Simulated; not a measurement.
**Trial structures of TeAs2: starts and ends**

Computed with an electronic-structure code, DFT PBE, scalar-relativistic, plane waves, PAW. Settings: cutoff 420 eV, Γ-centred meshes spaced at most about 0.3 Å⁻¹, and about 0.25 Å⁻¹ or finer for metals (2π included), Gaussian smearing. No spin polarisation in the final relaxations.

Each guess was relaxed in cell and atoms at zero pressure, within the symmetry of its start. All energies are static (0 K, no zero-point motion). Coordination counts all near atoms (for each partner element, those within 1.25 times its shortest distance or 1.15 times the sum of covalent radii, where it is the nearest in units of that sum or under 1.3; a plus sign parts groups by distance over the sum of covalent radii; a slash parts the counts of unlike sites).

| guess | made from | start group | V start (Å³/atom) | end group | V end (Å³/atom) | coordination at the end | gap on mesh (eV) | E over the lowest end (meV/atom) |
| --- | --- | --- | --- | --- | --- | --- | --- | --- |
| 1 | random cell | Cmcm | 27.5 | Cmcm | 27.9 | Te 8, As 1+4 | 0 | 198 |
| 2 | random cell | P2_1/c | 29.4 | Pmna | 25.9 | Te 6+2, As 5 | 0 | 0 |
| 3 | random cell | P-6m2 | 31.7 | P-6m2 | 30.0 | Te 6, As 1+3 | 0 | 272 |
| 4 | a Materials Project cell | I4_1/amd | 24.8 | I4_1/amd | 24.6 | Te 4, As 6+2 | 0 | 60 |
| 5 | random cell | P4/mmm | 26.3 | P4/mmm | 31.7 | Te 2+4, As 4 | 0 | 443 |
| 6 | random cell | P4mm | 29.9 | ? | ? | ? | ? | ? |

Guess 6 as it starts:

```
Te As
1.0
     5.17537    0.00000    0.00000
     0.00000    5.17537    0.00000
     0.00000    0.00000    6.70742
Te As
2 4
Direct
  0.00000 0.00000 0.98206
  0.50000 0.50000 0.29758
  0.50000 0.00000 0.83692
  0.00000 0.50000 0.83692
  0.50000 0.50000 0.94123
  0.50000 0.50000 0.62550
```

Question: Predict the end of this guess and its energy over the lowest end.

Answer: It ends in space group P4mm (No. 99), with a = 5.059 Å, c = 8.067 Å, 34.4 Å³/atom and no gap. It lies 209 meV/atom over the lowest end, above guess 1 and below guess 3. Counting all near atoms, this end has Te 2/4, As 6 and the lowest (guess 2) has Te 6+2, As 5. The lowest (guess 2) holds As–As chains (shortest 2.52 Å); in this end the shortest As–As distance is 2.72 Å, near bonding range too.

```
CELL_PARAMETERS angstrom
5.05928 0.00000 0.00000
0.00000 5.05928 0.00000
0.00000 0.00000 8.06690
ATOMIC_POSITIONS crystal
Te 0.00000 0.00000 0.95509
Te 0.50000 0.50000 0.31566
As 0.50000 0.00000 0.80924
As 0.00000 0.50000 0.80924
As 0.50000 0.50000 0.98425
As 0.50000 0.50000 0.64675
```

The zero of energy is the elements' standard structures at the same level; no fitted shifts are applied.

Question: Is the lowest end bound against the elements?

Answer: No: its formation energy is +0.15 eV/atom. The separate elements lie lower, so it is unstable against them.

The k mesh leaves some 4 meV/atom of noise in the energy of each metallic cell. These runs have no spin–orbit coupling, which can matter for Te. The reference forms of As and Te are held partly by dispersion forces, which this level lacks. Cells relaxed within their symmetry can be saddle points. Some candidate types were left out of the draw beforehand, so a known form may be missing.

Run times: 6 of the runs behind this (PBE cell relaxation; inputs of 3 to 6 atoms) took 70 s to 7.6 min of wall time each (median 2.5 min), on one thread of AMD EPYC 7R43 (Zen 3). Launch command: `dft run input.yaml --threads 1 --pin off --max-ram 2560MiB --backend cpu --events-out ev --progress --plain --runs-dir out`. The hosts were shared, and the program was a development build.
